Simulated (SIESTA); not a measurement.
Write the native input for SIESTA 5.4.2 that does the following.

```
Task                : single point
Functional          : PBE
Potentials or basis : PseudoDojo 0.4 standard (PBE files)
Basis               : DZP (energy shift 0.003 Ry; two zetas on semicore shells)
Grid cutoff         : 800 Ry
Energy shift        : 0.003 Ry
k mesh              : 9 × 9 × 7
Occupations         : fermi-dirac, width 0.05 eV
Spin                : no spin polarisation
```

Crystal: NbIr.

```
Ir Nb
1.0
     2.85035    0.00000    0.00000
     0.00000    2.85035    0.00000
     0.00000    0.00000    3.86100
Ir Nb
1 1
Direct
  0.00000 0.00000 0.00000
  0.50000 0.50000 0.50000
```

One way to write it, as run:

NbIr.fdf

```
SystemName                      NbIr
SystemLabel                     NbIr
NumberOfSpecies                 2
NumberOfAtoms                   2
%block ChemicalSpeciesLabel
  1  77 Ir
  2  41 Nb
%endblock ChemicalSpeciesLabel

LatticeConstant                 1.0 Ang
%block LatticeVectors
     2.8503474350     0.0000000000     0.0000000000
     0.0000000000     2.8503474350     0.0000000000
     0.0000000000     0.0000000000     3.8610000000
%endblock LatticeVectors
AtomicCoordinatesFormat         Fractional
%block AtomicCoordinatesAndAtomicSpecies
     0.0000000000     0.0000000000     0.0000000000  1  Ir
     0.5000000000     0.5000000000     0.5000000000  2  Nb
%endblock AtomicCoordinatesAndAtomicSpecies

%block kgrid.MonkhorstPack
    9   0   0  0.0
    0   9   0  0.0
    0   0   7  0.0
%endblock kgrid.MonkhorstPack
XC.Functional                   GGA
XC.Authors                      PBE
PAO.BasisSize                   DZP
PAO.EnergyShift                 0.003 Ry
Mesh.Cutoff                     800 Ry
OccupationFunction              FD
ElectronicTemperature           0.05 eV
MaxSCFIterations                120
SCF.MustConverge                false
SCF.Mixer.Method                Pulay
SCF.Mixer.Weight                0.25
SCF.Mixer.History               8
SCF.DM.Tolerance                5.0e-05
SCF.H.Tolerance                 1.0e-03 eV
WriteForces                     true
Charge.Mulliken                 end
Charge.Hirshfeld                end
Charge.Voronoi                  end
SaveRho                         true
SaveElectrostaticPotential      true
%block PAO.Basis
  Ir 5
  n=5 0 2
    2.793 0.000
  n=6 0 2
    6.789 0.000
  n=5 1 2
    3.326 0.000
  n=6 1 1
    6.789
  n=5 2 2
    5.613 0.000
  Nb 5
  n=4 0 2
    3.366 0.000
  n=5 0 2
    9.205 0.000
  n=4 1 2
    3.905 0.000
  n=5 1 1
    9.205
  n=4 2 2
    7.356 0.000
%endblock PAO.Basis
```

Potentials or basis: PseudoDojo 0.4 standard (PBE files), DZP (energy shift 0.003 Ry; two zetas on semicore shells).

The run is started by

```sh
$ siesta < NbIr.fdf > NbIr.out 2>&1
```

It gave:

The pressure is 9.0 GPa and the band gap on the k mesh is none (metal or under the smearing width). The hirshfeld charges are Ir -0.02; Nb +0.02 e and the voronoi charges are Ir -0.06; Nb +0.06 e.

Caveat: Mulliken charges of long-ranged orbitals can have an unphysical sign; short orbitals over semicore shells can move pressures by several GPa; the valence orbitals were made in a potential fitted to the semicore shell under them, which widens gaps by tenths of an eV or more; the basis of atomic orbitals isn't converged, which shifts pressures, moduli and gaps.

Run time: 110 s on 1 thread of Arm Neoverse V1 (shared host), peak memory 0.36 GiB.
